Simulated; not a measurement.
The system is CrClO.

```
Cr Cl O
1.0
     3.19008    0.00000    0.00000
     0.00000    3.86656    0.00000
     0.00000    0.00000    7.95246
Cr Cl O
2 2 2
Direct
  0.50000 0.50000 0.89396
  0.00000 0.00000 0.10604
  0.50000 0.00000 0.31858
  0.00000 0.50000 0.68142
  0.00000 0.50000 0.05218
  0.50000 0.00000 0.94782
```

The cell is a database's computed one.

Base run:

| Quantity | Value |
| --- | --- |
| Program | unnamed code |
| Functional | PBEsol |
| Potentials or basis | built-in PAW |
| Cutoff | 420 eV (not typed: the program's choice for these potentials) |
| k mesh | 8 × 7 × 4 |
| Occupations | fermi-dirac, width 0.05 eV |
| Spin | collinear spin, ferromagnetic start |
| Starting moments | [3.0, 3.0, 0.0, 0.0, 0.0, 0.0] μB |

Its results: band gap on the k mesh 0.59 eV, indirect (least direct gap 0.70 eV); pressure -2.6 GPa; net moment 6.00 μB per cell; site moments Cr +2.40; Cl +0.01; O +0.00 μB; largest force 0.247 eV/Å.

**Question.** The run is repeated on the same cell with these changes: hubbard terms from none to Cr d U = 1 eV; hubbard projectors from none to ortho-atomic (the default). What comes out?

**Answer.** Band gap on the k mesh 0.92 eV, indirect (least direct gap 1.03 eV); pressure -1.9 GPa; net moment 6.00 μB per cell; site moments Cr +2.43; Cl -0.00; O -0.02 μB; largest force 0.188 eV/Å.

The U term pushes filled and empty states of the shell apart.

Caveats: this functional lacks dispersion, which binds the layers, so the pressure and a relaxed spacing across them are unreliable; only a ferromagnetic start was run, and an antiferromagnetic order may lie lower in energy; the PAW data sets come from PBE, with cores solved anew for the run's functional, which leaves a small shift of forces and pressure; the magnetic or orbital state may not be the lowest (some runs).

A k mesh can miss the band edges.

Wall-clock times with 6 atoms in the input: PBEsol band structure, 66 s; PBEsol+U band structure, 74 s. They ran on 2 threads of Intel Xeon Platinum 8259CL (Skylake/Cascade Lake). Launch command: `dft run input.yaml --threads 2 --pin off --max-ram 5632MiB --backend cpu --events-out ev --progress --plain --runs-dir out`. Each time covers all that its run computed. The hosts were shared with other jobs. The program was a development build.
